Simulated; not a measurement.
# CoO (P3m1): settings compared, part 2 of 3

### 3 Single point, LDA, collinear spin, ferromagnetic start, 10.88 Å³/atom (volume scaled by 0.94)

input.yaml

```yaml
crystal:
  lattice:
    - [3.1323693509, 0.0, 0.0]
    - [-1.5661846755, 2.712711432, 0.0]
    - [0.0, 0.0, 5.1219713984]
  atoms:
    - { symbol: Co, position: [0.3333333333, 0.6666666667, 0.50336241], spin: 2.0 }
    - { symbol: Co, position: [0.0, 0.0, 0.00347414], spin: 2.0 }
    - { symbol: O, position: [0.3333333333, 0.6666666667, 0.8715556] }
    - { symbol: O, position: [0.0, 0.0, 0.37160885] }
hamiltonian:
  xc: lda
  pseudopotentials: { kind: paw }
magnetization:
  spin_polarized: true
kpoints:
  mp_grid: { grid: [10, 10, 5] }
scf:
  occupations: { method: fermi_dirac, width: 0.05 }
output:
  forces: true
  stress: true
  eigenvalues: true
```

Potentials or basis: built-in PAW.

Command:

```bash
dft run input.yaml --threads 2 --pin off --max-ram 5632MiB --backend cpu --events-out ev --progress --plain --runs-dir out
```

Standard output:

```text
Warning: RAYON_NUM_THREADS=2 ignored (pool sized by the plan → 2); use --threads N
Engine: dft, x86_64-unknown-linux-gnu
Pseudopotentials: kind: paw
Pseudopotential: Co, paw, valence charge 17, recommended cutoff 420 eV (normal), Co.paw
Pseudopotential: O, paw, valence charge 6, recommended cutoff 420 eV (normal), O.paw
Functional definition: SPW92
  exchange = slater_x
  correlation = pw_c
Crystal: 4 atoms, lattice volume = 43.522 Å³
Basis set: ecut = 420 eV, 845 PW (Γ)
Bands: 30, of which v1, the nominal top of the filled ones, is band 23 counted from 1 (22 counted from 0)
Symmetry: 6 space group operations
Space group: P3m1 (ITA 156), of the structure as read, at distance tolerance 3.5e-5 Å
Magnetic group: BNS 156.49 (UNI 1279), of the structure as read, at distance tolerance 3.5e-5 Å
k-points: 58 of 500 (time reversal used)
Non-local potential: Co, projectors of the file, l = 0: 3, l = 1: 2, l = 2: 3, l = 3: 1
Non-local potential: O, projectors of the file, l = 0: 2, l = 1: 2, l = 2: 1
PAW form: soft (Blöchl's): semilocal exchange-correlation on the pseudo side does not see the compensation charge
PAW frozen core: Co, regenerated for the run's functional, and the local potential with it (the file was generated under x = pbe(κ = 0.804, μ = 0.2195149727645171), c = pbe(β = 0.06672455060314922))
PAW frozen core: O, regenerated for the run's functional, and the local potential with it (the file was generated under x = pbe(κ = 0.804, μ = 0.2195149727645171), c = pbe(β = 0.06672455060314922))
PAW one-centre angular grid: Co, 590 points (default); XC on 64 Gauss nodes
PAW one-centre angular grid: O, 110 points (default); XC on 64 Gauss nodes
Initial density: superposition of atomic densities (chi_scale 0.1, normalization cell, long waves kept (reshape's long-wave potential 0.00 eV rms))
Starting moments: Σ|m| = 4 μB on 2 of 4 sites
Initial wavefunctions: pseudopotential atomic-orbital guess
Functional: x = slater, c = lda
SCF iter   1: F=—  HF=-11230.571320 eV  |F-HF|=—  |Δ(HF+E_count)|=         —  Δρ=1.01e-1 (↑6.98e-2 ↓1.01e-1)  dr2=9.43e0  dr2_m=1.77e-1  M=3.683 μB ∫|m|=3.684 μB  β_m=0.30  ethr=3.10e-3  ⟨swp⟩=5.6  Hψ=12622  notcnv=0
Mixer restart at iter 1: flushing history
preconditioner: auto → Kerker (q_TF=auto, 2.754 Å⁻¹)  [metal: Δε(μ)=0.015 eV  Ē_g=9.934 eV  σ=0.050 eV  W_gap=0.07  n_scr=22 (ndim 8)  ℏωp=30.8 eV  f_vac=0.000  D(μ)=4.13/eV (n_scr^D=42)]
spin=Collinear: Kerker preconditioning applied to the charge; magnetization (m = ρ↑ − ρ↓) channel mixes plain (no charge-response kernel on spin).
SCF iter   2: F=—  HF=-11232.294523 eV  |F-HF|=—  |Δ(HF+E_count)|=    1.72e0  Δρ=4.61e-2 (↑4.61e-2 ↓3.90e-2)  dr2=1.55e0  dr2_m=3.31e-1  M=4.373 μB ∫|m|=4.375 μB  β_m=0.37  ethr=3.10e-3  ⟨swp⟩=3.8  Hψ=8070  notcnv=0  defer=47
SCF iter   3: F=—  HF=-11233.007413 eV  |F-HF|=—  |Δ(HF+E_count)|=   7.13e-1  Δρ=2.60e-2 (↑2.56e-2 ↓2.60e-2)  dr2=5.47e-1  dr2_m=1.32e-1  M=4.471 μB ∫|m|=4.473 μB  β_m=0.58  ethr=3.10e-3  ⟨swp⟩=2.0  Hψ=5064  notcnv=0  defer=62
SCF iter   4: F=—  HF=-11233.197618 eV  |F-HF|=—  |Δ(HF+E_count)|=   1.90e-1  Δρ=7.83e-3 (↑7.83e-3 ↓6.90e-3)  dr2=4.98e-2  dr2_m=2.68e-3  M=4.531 μB ∫|m|=4.539 μB  β_m=0.79  ethr=1.19e-3  ⟨swp⟩=2.6  Hψ=5826  notcnv=0  defer=62
SCF iter   5: F=—  HF=-11233.207565 eV  |F-HF|=—  |Δ(HF+E_count)|=         —  Δρ=1.24e-2 (↑5.24e-3 ↓1.24e-2)  dr2=2.36e-2  dr2_m=2.78e-2  M=4.715 μB ∫|m|=4.725 μB  β_m=0.79  ethr=1.08e-4  ⟨swp⟩=2.0  Hψ=7812  notcnv=0  defer=77
Mixer restart at iter 5: flushing history
[... 19 lines left out ...]
SCF iter  23: F=—  HF=-11233.358158 eV  |F-HF|=—  |Δ(HF+E_count)|=   2.16e-6  Δρ=1.47e-4 (↑1.47e-4 ↓7.69e-5)  dr2=5.59e-6  dr2_m=4.23e-6  M=-0.003 μB ∫|m|=4.266 μB  β_m=0.98  ethr=1.04e-8  ⟨swp⟩=2.1  Hψ=5461  notcnv=0  defer=36
SCF iter  24: F=—  HF=-11233.358158 eV  |F-HF|=—  |Δ(HF+E_count)|=   1.84e-8  Δρ=4.05e-5 (↑3.99e-5 ↓4.05e-5)  dr2=2.55e-6  dr2_m=4.63e-8  M=-0.003 μB ∫|m|=4.266 μB  β_m=0.90  ethr=1.04e-8  ⟨swp⟩=1.7  Hψ=3795  notcnv=0  defer=36
SCF iter  25: F=—  HF=-11233.358158 eV  |F-HF|=—  |Δ(HF+E_count)|=   1.58e-7  Δρ=7.06e-6 (↑6.24e-6 ↓7.06e-6)  dr2=8.80e-9  dr2_m=1.51e-8  M=-0.003 μB ∫|m|=4.266 μB  β_m=0.92  ethr=5.55e-9  ⟨swp⟩=1.9  Hψ=3848  notcnv=0  defer=36
SCF iter  26: F=-11233.358158 eV  HF=-11233.358158 eV  |F-HF|=1.37e-8  |Δ(HF+E_count)|=   5.63e-9  Δρ=6.10e-6 (↑6.10e-6 ↓1.42e-6)  dr2=1.64e-8  dr2_m=3.13e-9  M=-0.003 μB ∫|m|=4.267 μB  ethr=1.91e-11  ⟨swp⟩=3.4  Hψ=11454  notcnv=0
SCF 1 converged in 26 iterations: F = -11233.358158 eV  dr2 = 1.64e-8
WARN: the starting moments were not kept: 1 of 2 ended reversed and 1 kept their direction, counting a site from 0.1 μB. The largest reversed, site 1 (counted from 0, in the order of the report's site_moments_mub), started with +2.0 μB and closes at -1.8e0 μB in its sphere. The net magnetisation is 2.7e-3 μB in size, at most 0.1 of the 4 μB that the starting moments add up to as vectors. The SCF closed on another magnetic arrangement than the starting moments describe; that does not show which of the two is lower. To try another start: change the starting moments (crystal.atoms[].spin, magnetization.per_species, magnetization.initial_magnetization, or on a non-collinear deck that types none of these the spinor_matrix: blocks that start its atoms; where the total moment is fixed, keep their sum and leave initial_magnetization as it is; typed ones take the place of any that the run laid by itself, positive ones on a crystal's lanthanoids without a Hubbard term where scf.initial_density.shell_occupations: [] is typed); see also scf.mixing.spin_hold.
SCF converged after 26 iterations
Magnetization: -0.0028 μB (22.9986 up, 23.0014 down)
Absolute magnetization: 4.2666 μB (∫|ρ↑−ρ↓|, with the PAW one-centre terms)
Spin contamination: 1.8783 ħ² per cell (⟨S²⟩ above its minimum at these occupations)
Per-site moments (μB) at R_I (Å): [(1.8026536863324016, 0.7779234326595834), (-1.8044870816302814, 0.7777998753435399), (-0.12492879706279583, 0.7779234326595834), (0.12437755267938687, 0.7777998753435399)]
Free energy (F): -11233.358158 eV
Harris-Foulkes:  -11233.358158 eV  (|F-HF|=1.37e-8)
Internal energy: -11233.310651 eV  (E = F + TS)
E sigma→0 (E₀):  -11233.334405 eV
Entropy (-TS):   -0.047507 eV (-11.877 meV/atom)
Fermi energy:    11.642178 eV
--- Per-component energies (eV) ---
  E_band       = -713.264186
  E_kinetic    = 1239.356100
  E_local      = -7625.823980  (includes V_loc(G=0)·N_el)
  E_nonlocal   = 1036.137260
  E_hartree    = 3139.663033
  E_xc         = -452.562023
  E_vxc        = -585.669246  (∫ρ·V_xc dr)
  E_paw        = -3203.219773  (= ΣΔE_a)
  E_vpaw       = -1056.603626  (= ΣTr[D̂ρ^β])
  E_aug_tail   = 0.004840  (compensation charges beyond the density's cutoff)
  E_ewald      = -5367.896453
  E_core_change = 1.030344  (= ΣΔE_core)
  E_smearing   = -0.047507  (= −TS)
  E_closure    = 0.000000  (closes the sum)
  Σ components = -11233.358158   (vs F -11233.358158, Δ=0.00e0)
--- Forces (eV/Å), atoms counted from 1 ---
  atom   1  Co    -0.00000000    -0.00000000    -0.02653872
  atom   2  Co     0.00000000     0.00000000    -0.03010914
  atom   3  O     -0.00000000     0.00000000     0.02804074
  atom   4  O      0.00000000    -0.00000000     0.02862480
  max |Σ_I F_I| component: 1.77e-5 eV/Å
--- Stress (GPa, compression-positive) ---
      -13.215625      -0.000000      -0.000000
       -0.000000     -13.215625       0.000000
       -0.000000       0.000000      -8.640680
  P = ⅓ Tr σ = -11.6906 GPa (-116.906 kbar)
--- Band table (eV; the first three rows and the last of 116) ---
  k-point 0 ↑: bands = ["-83.9251", "-81.7007", "-47.7940", "-47.5194", "-47.5194", "-45.5552", "-45.4031", "-45.4031", "-8.6219", "-7.8320", "4.1150", "5.3424", "5.3772", "5.3772", "6.0890", "6.0890", "9.4075", "9.4075", "10.0040", "10.7404", "10.7404", "11.8141", "11.8141", "11.9159", "13.1166", "13.4805", "13.4805", "17.3612", "19.0221", "25.6534"]
  k-point 1 ↑: bands = ["-83.9250", "-81.7007", "-47.7940", "-47.5194", "-47.5194", "-45.5553", "-45.4031", "-45.4031", "-8.5551", "-7.9025", "4.1528", "5.1501", "5.3814", "5.3814", "6.0648", "6.0648", "9.4446", "9.4446", "10.1959", "10.7612", "10.7612", "11.8360", "11.8360", "12.1671", "13.2248", "13.4181", "13.4181", "16.5452", "19.8068", "24.6702"]
  k-point 2 ↑: bands = ["-83.9250", "-81.7007", "-47.7939", "-47.5194", "-47.5194", "-45.5553", "-45.4030", "-45.4030", "-8.3939", "-8.0698", "4.2992", "4.7692", "5.3890", "5.3890", "6.0254", "6.0254", "9.5067", "9.5067", "10.5525", "10.7864", "10.7864", "11.8874", "11.8874", "12.3419", "13.3065", "13.3065", "13.9416", "15.2330", "21.1428", "22.7873"]
  k-point 57 ↓: bands = ["-83.9253", "-81.6993", "-47.7941", "-47.5384", "-47.5332", "-45.5519", "-45.4240", "-45.4180", "-7.8107", "-7.5819", "4.5547", "4.6342", "4.9852", "5.2665", "6.0177", "6.2785", "8.9293", "9.6273", "10.0708", "10.1663", "10.4570", "10.6586", "11.3109", "11.6640", "12.1913", "12.4262", "18.6168", "19.0296", "19.9833", "20.2863"]
```

Wall time 11 s (2 threads of Intel Xeon 6975P-C (Granite Rapids), shared host); peak memory 0.47 GiB.

Results:

| Property | Result |
| --- | --- |
| Free energy | -11233.3582 eV |
| Pressure | -11.7 GPa |
| Largest force | 0.030 eV/Å |
| Band gap on the k mesh | none (metal or under the smearing width) |
| Net moment | 0.00 μB per cell |
| Absolute moment | 4.27 μB per cell |
| Site moments | Co +1.80, -1.80; O -0.12, +0.12 μB |

Caveat: the pressure holds a Pulay correction of +0.9 GPa for the finite cutoff; semilocal functionals often make such compounds metallic where correlation or magnetic order opens a gap, which also shifts bond lengths; the PAW data sets come from PBE, with cores solved anew for the run's functional, which leaves a small shift of forces and pressure; the starting moments weren't kept.

### 4 Single point, LDA, collinear spin, ferromagnetic start, 11.11 Å³/atom (volume scaled by 0.96)

Changes to input.yaml since step 3:

```diff
@@ -2,5 +2,5 @@
   lattice:
-    - [3.1323693509, 0.0, 0.0]
-    - [-1.5661846755, 2.712711432, 0.0]
-    - [0.0, 0.0, 5.1219713984]
+    - [3.1544290168, 0.0, 0.0]
+    - [-1.5772145085, 2.731815663, 0.0]
+    - [0.0, 0.0, 5.158042808]
   atoms:
```

Command:

```bash
dft run input.yaml --threads 2 --pin off --max-ram 5632MiB --backend cpu --events-out ev --progress --plain --runs-dir out
```

Run time: 11 s. Hardware: 2 threads of Intel Xeon 6975P-C (Granite Rapids), shared host; peak memory 0.48 GiB.

It converged, with:

* Free energy: -11233.2835 eV
* Pressure: -14.0 GPa
* Largest force: 0.007 eV/Å
* Band gap on the k mesh: none (metal or under the smearing width)
* Net moment: 0.00 μB per cell
* Absolute moment: 4.43 μB per cell
* Site moments: Co +1.87, -1.87; O -0.13, +0.13 μB

Caveat: the pressure holds a Pulay correction of +0.9 GPa for the finite cutoff; semilocal functionals often make such compounds metallic where correlation or magnetic order opens a gap, which also shifts bond lengths; the PAW data sets come from PBE, with cores solved anew for the run's functional, which leaves a small shift of forces and pressure; the starting moments weren't kept.

### 5 Single point, LDA, collinear spin, ferromagnetic start, 11.34 Å³/atom (volume scaled by 0.98)

Changes to input.yaml since step 4:

```diff
@@ -2,5 +2,5 @@
   lattice:
-    - [3.1544290168, 0.0, 0.0]
-    - [-1.5772145085, 2.731815663, 0.0]
-    - [0.0, 0.0, 5.158042808]
+    - [3.1761843872, 0.0, 0.0]
+    - [-1.5880921936, 2.7506563664, 0.0]
+    - [0.0, 0.0, 5.1936166411]
   atoms:
```

Command:

```bash
dft run input.yaml --threads 2 --pin off --max-ram 5632MiB --backend cpu --events-out ev --progress --plain --runs-dir out
```

It took 12 s on 2 threads of Intel Xeon 6975P-C (Granite Rapids), shared host; peak memory 0.48 GiB.

It converged, with:

```
Free energy            : -11233.1963 eV
Pressure               : -16.1 GPa
Largest force          : 0.031 eV/Å
Band gap on the k mesh : none (metal or under the smearing width)
Net moment             : 0.00 μB per cell
Absolute moment        : 4.56 μB per cell
Site moments           : Co +1.93, -1.93; O -0.14, +0.14 μB
```

Caveat: the pressure holds a Pulay correction of +0.9 GPa for the finite cutoff; semilocal functionals often make such compounds metallic where correlation or magnetic order opens a gap, which also shifts bond lengths; the PAW data sets come from PBE, with cores solved anew for the run's functional, which leaves a small shift of forces and pressure; the starting moments weren't kept.

### 6 Single point, LDA, collinear spin, ferromagnetic start, 11.58 Å³/atom

Changes to input.yaml since step 5:

```diff
@@ -2,5 +2,5 @@
   lattice:
-    - [3.1761843872, 0.0, 0.0]
-    - [-1.5880921936, 2.7506563664, 0.0]
-    - [0.0, 0.0, 5.1936166411]
+    - [3.1976457435, 0.0, 0.0]
+    - [-1.5988228718, 2.7692424462, 0.0]
+    - [0.0, 0.0, 5.22870971]
   atoms:
@@ -23 +23,5 @@
   eigenvalues: true
+  write_density: true
+  write_potential: true
+  elf: true
+  volumetric_format: npy
```

Potentials or basis: built-in PAW.

Command:

```bash
dft run input.yaml --threads 2 --pin off --max-ram 5632MiB --backend cpu --events-out ev --progress --plain --runs-dir out
```

It took 14 s on 2 threads of Intel Xeon 6975P-C (Granite Rapids), shared host; peak memory 0.48 GiB.

The run converged. Its results:

| Quantity | Value |
| --- | --- |
| Free energy | -11233.0974 eV |
| Pressure | -18.0 GPa |
| Largest force | 0.047 eV/Å |
| Band gap on the k mesh | none (metal or under the smearing width) |
| Net moment | 0.00 μB per cell |
| Absolute moment | 4.68 μB per cell |
| Site moments | Co +1.98, -1.98; O -0.15, +0.15 μB |

Caveat: the pressure holds a Pulay correction of +0.9 GPa for the finite cutoff; semilocal functionals often make such compounds metallic where correlation or magnetic order opens a gap, which also shifts bond lengths; the PAW data sets come from PBE, with cores solved anew for the run's functional, which leaves a small shift of forces and pressure; the starting moments weren't kept.

### 7 Single point, LDA, collinear spin, ferromagnetic start, 11.81 Å³/atom (volume scaled by 1.02)

Changes to input.yaml since step 6:

```diff
@@ -2,5 +2,5 @@
   lattice:
-    - [3.1976457435, 0.0, 0.0]
-    - [-1.5988228718, 2.7692424462, 0.0]
-    - [0.0, 0.0, 5.22870971]
+    - [3.2188228225, 0.0, 0.0]
+    - [-1.6094114113, 2.7875823346, 0.0]
+    - [0.0, 0.0, 5.2633379358]
   atoms:
```

Command:

```bash
dft run input.yaml --threads 2 --pin off --max-ram 5632MiB --backend cpu --events-out ev --progress --plain --runs-dir out
```

Wall time 12 s (2 threads of Intel Xeon 6975P-C (Granite Rapids), shared host); peak memory 0.5 GiB.

It converged, with:

- Free energy: -11232.9881 eV
- Pressure: -19.7 GPa
- Largest force: 0.057 eV/Å
- Band gap on the k mesh: none (metal or under the smearing width)
- Net moment: 0.00 μB per cell
- Absolute moment: 4.78 μB per cell
- Site moments: Co +2.02, -2.02; O -0.16, +0.15 μB

Caveat: the pressure holds a Pulay correction of +0.8 GPa for the finite cutoff; semilocal functionals often make such compounds metallic where correlation or magnetic order opens a gap, which also shifts bond lengths; the PAW data sets come from PBE, with cores solved anew for the run's functional, which leaves a small shift of forces and pressure; the starting moments weren't kept.

### 8 Single point, LDA, collinear spin, ferromagnetic start, 12.04 Å³/atom (volume scaled by 1.04)

Changes to input.yaml since step 7:

```diff
@@ -2,5 +2,5 @@
   lattice:
-    - [3.2188228225, 0.0, 0.0]
-    - [-1.6094114113, 2.7875823346, 0.0]
-    - [0.0, 0.0, 5.2633379358]
+    - [3.2397248551, 0.0, 0.0]
+    - [-1.6198624276, 2.8056840258, 0.0]
+    - [0.0, 0.0, 5.2975164125]
   atoms:
```

Command:

```bash
dft run input.yaml --threads 2 --pin off --max-ram 5632MiB --backend cpu --events-out ev --progress --plain --runs-dir out
```

Run time: 13 s. Hardware: 2 threads of Intel Xeon 6975P-C (Granite Rapids), shared host; peak memory 0.51 GiB.

Results (log left out):

* Free energy: -11232.8694 eV
* Pressure: -21.3 GPa
* Largest force: 0.061 eV/Å
* Band gap on the k mesh: none (metal or under the smearing width)
* Net moment: 0.00 μB per cell
* Absolute moment: 4.87 μB per cell
* Site moments: Co +2.06, -2.06; O -0.16, +0.16 μB

Caveat: the pressure holds a Pulay correction of +0.8 GPa for the finite cutoff; semilocal functionals often make such compounds metallic where correlation or magnetic order opens a gap, which also shifts bond lengths; the PAW data sets come from PBE, with cores solved anew for the run's functional, which leaves a small shift of forces and pressure; the starting moments weren't kept.

### 9 Single point, LDA, collinear spin, ferromagnetic start, 12.27 Å³/atom (volume scaled by 1.06)

Changes to input.yaml since step 8:

```diff
@@ -2,5 +2,5 @@
   lattice:
-    - [3.2397248551, 0.0, 0.0]
-    - [-1.6198624276, 2.8056840258, 0.0]
-    - [0.0, 0.0, 5.2975164125]
+    - [3.2603606016, 0.0, 0.0]
+    - [-1.6301803009, 2.8235551065, 0.0]
+    - [0.0, 0.0, 5.331259465]
   atoms:
```

Potentials or basis: built-in PAW.

Command:

```bash
dft run input.yaml --threads 2 --pin off --max-ram 5632MiB --backend cpu --events-out ev --progress --plain --runs-dir out
```

Wall time 13 s (2 threads of Intel Xeon 6975P-C (Granite Rapids), shared host); peak memory 0.51 GiB.

Results (log left out):

```
Free energy            : -11232.7427 eV
Pressure               : -22.7 GPa
Largest force          : 0.062 eV/Å
Band gap on the k mesh : none (metal or under the smearing width)
Net moment             : 0.00 μB per cell
Absolute moment        : 4.94 μB per cell
Site moments           : Co +2.09, -2.09; O -0.16, +0.16 μB
```

Caveat: the pressure holds a Pulay correction of +0.8 GPa for the finite cutoff; semilocal functionals often make such compounds metallic where correlation or magnetic order opens a gap, which also shifts bond lengths; the PAW data sets come from PBE, with cores solved anew for the run's functional, which leaves a small shift of forces and pressure; the starting moments weren't kept.

### 10 Equation of state, LDA, collinear spin, ferromagnetic start

Potentials or basis: built-in PAW.

No new run: the results of the series are fitted here.

Results:

| Quantity | Value |
| --- | --- |
| Equilibrium volume | 9.99 Å³/atom (rough: see the caveat) |
| Bulk modulus at fixed shape and positions | 161 GPa (rough) |

Energy against volume, from the lowest point:
```
volume (Å³/atom)  energy (meV/atom)
          10.881               0.00
          11.112              18.67
          11.344              40.47
          11.575              65.18
          11.807              92.51
          12.038             122.19
          12.270             153.87
```

Caveat: the minimum lies near or beyond the end of the volumes run; the cell was scaled at fixed shape and fractional positions, which overstates the stiffness of a crystal with free parameters, most of all of layers and chains.

(Part 2 of 3 ends here.)
